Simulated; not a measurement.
Level of theory: DFT PBE, scalar-relativistic, plane waves, PAW. Settings: cutoff 420 eV, Γ-centred meshes no coarser than 0.19 Å⁻¹ for metals and 0.3 Å⁻¹ for insulators (2π included), Gaussian smearing.

All energies are static (0 K, no zero-point motion). Larger cells and other orderings weren't all tried, so the list isn't exhaustive. For metals, differences of a few meV/atom aren't resolved. No run is spin-polarised.

25 distinct structures were compared, and only named types are asked about.

(1) Which is lower for Mo, the hcp or the alpha-mercury structure, and by how much?

(2) Which is lower for Mo, the bcc or the dhcp structure, and by how much?

(3) Which is lower for Mo, the bcc or the fcc structure, and by how much?

## Answers

(1) The alpha-mercury structure, by 71 meV/atom. It takes 16.2 Å³/atom against 16.1.

(2) The bcc structure, by 423 meV/atom. It takes 15.8 Å³/atom against 16.1.

(3) The bcc structure, by 423 meV/atom. It takes 15.8 Å³/atom against 16.0.

Run times: 48 of the runs behind this (PBE cell relaxation) needed 1.9 s to 5.9 min of wall time each (median 30 s), on 1 to 8 threads of various AMD EPYC, Arm Neoverse and Intel Xeon processors (where recorded). Some hosts were shared, and the program was a development build.
